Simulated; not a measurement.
## ZrH: the effect of dispersion

The system is ZrH.

```
CELL_PARAMETERS angstrom
3.24279 0.00000 0.00000
0.00000 3.24279 0.00000
0.00000 0.00000 4.94800
ATOMIC_POSITIONS crystal
Zr 0.50000 0.00000 0.50000
Zr 0.00000 0.50000 0.00000
H 0.00000 0.00000 0.25000
H 0.00000 0.00000 0.75000
```

Alike in all runs:

| Item | Value |
| --- | --- |
| Program | unnamed code |
| Task | relaxation of cell and atoms |
| Functional | PBE |
| Potentials or basis | built-in PAW |
| Cutoff | 420 eV (not typed: the program's choice for these potentials) |
| k mesh | 8 × 8 × 6 |
| Occupations | fermi-dirac, width 0.05 eV |
| Spin | no spin polarisation |

Each run relaxes the cell or the atoms first.

```tsv
dispersion	relaxed volume (Å³/atom)	relaxed volume (Å³/atom)
none	13.09	13.09
D3(BJ)	12.65	12.65
D3(BJ)-ATM	12.72	12.72
D4	?	?
```

Task: What does the run with dispersion D4 give?

Result: Relaxed volume 12.87 Å³/atom; relaxed volume 12.87 Å³/atom.

Caveats: the plane-wave basis is chosen anew once the cell has moved, so the energies of steps on either side of that aren't comparable; pairwise dispersion overbinds metals, which lowers pressure and volume (some runs).

Time and hardware: 4 timed runs behind this (inputs of 4 atoms) took 8.2 to 9.6 s of wall time each, on 2 threads of Arm Neoverse V1. For example: PBE cell relaxation, 8.2 s; PBE+D3(BJ) cell relaxation, 8.8 s; PBE+D4 cell relaxation, 9.6 s. Each time covers all that its run computed. The hosts were shared, and the program was a development build.
